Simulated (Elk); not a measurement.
**Pb: single point with PBE**

The system is Pb, a slab with vacuum.

```
Pb
1.0
     3.48000    0.00000    0.00000
    -1.74000    3.01377    0.00000
     0.00000    0.00000   26.18000
Pb
5
Cartesian
  1.7400 1.0046 7.5000
  0.0000 2.0092 10.2950
  1.7400 1.0046 13.0900
  0.0000 2.0092 15.8850
  1.7400 1.0046 18.6800
```

The cell isn't the ideal one: the (0 0 1) slab of Pb, cut from the database cell, not relaxed.

```
Program             : Elk 11.2.3 (patched build)
Task                : single point
Functional          : PBE
Potentials or basis : APW+lo
rgkmax              : 8
k mesh              : 6 × 6 × 1
Occupations         : fermi-dirac, width 0.05 eV
Spin                : no spin polarisation
```

```
Largest force                        : 0.243 eV/Å
Band gap on the k mesh               : none (metal or under the smearing width)
Work function                        : 3.78 eV
Density of states at the Fermi level : 5.13 states/eV per cell
```

Forces in eV/Å, atoms in the order of the input:
```
Pb   0.000  0.000 -0.243
Pb   0.000  0.000 -0.228
Pb   0.000  0.000  0.000
Pb   0.000  0.000  0.228
Pb   0.000  0.000  0.243
```

Levels at points of the mesh, in eV from the Fermi level:
| k point | band 34 | band 35 | band 36 | band 37 | band 38 | band 39 |
| --- | --- | --- | --- | --- | --- | --- |
| (0.00, 0.00, 0.00) | 2.00 | 3.33 | 3.39 | 4.93 | 5.16 | 5.57 |
| (0.50, 0.00, 0.00) | -2.83 | -1.99 | -0.05 | 1.35 | 2.00 | 2.04 |

It took 68 s on 8 threads of Arm Neoverse V1, on a shared host, peak memory 0.66 GiB.

Caveat: levels beside a vacuum are less certain in this program; with lmaxo under 10 this program's forces and energies of distorted or low-symmetry cells aren't converged; forces at this basis size can be off by some per cent; some core charge leaks from the spheres. The run has no spin-orbit coupling, so splittings on Pb are missing.
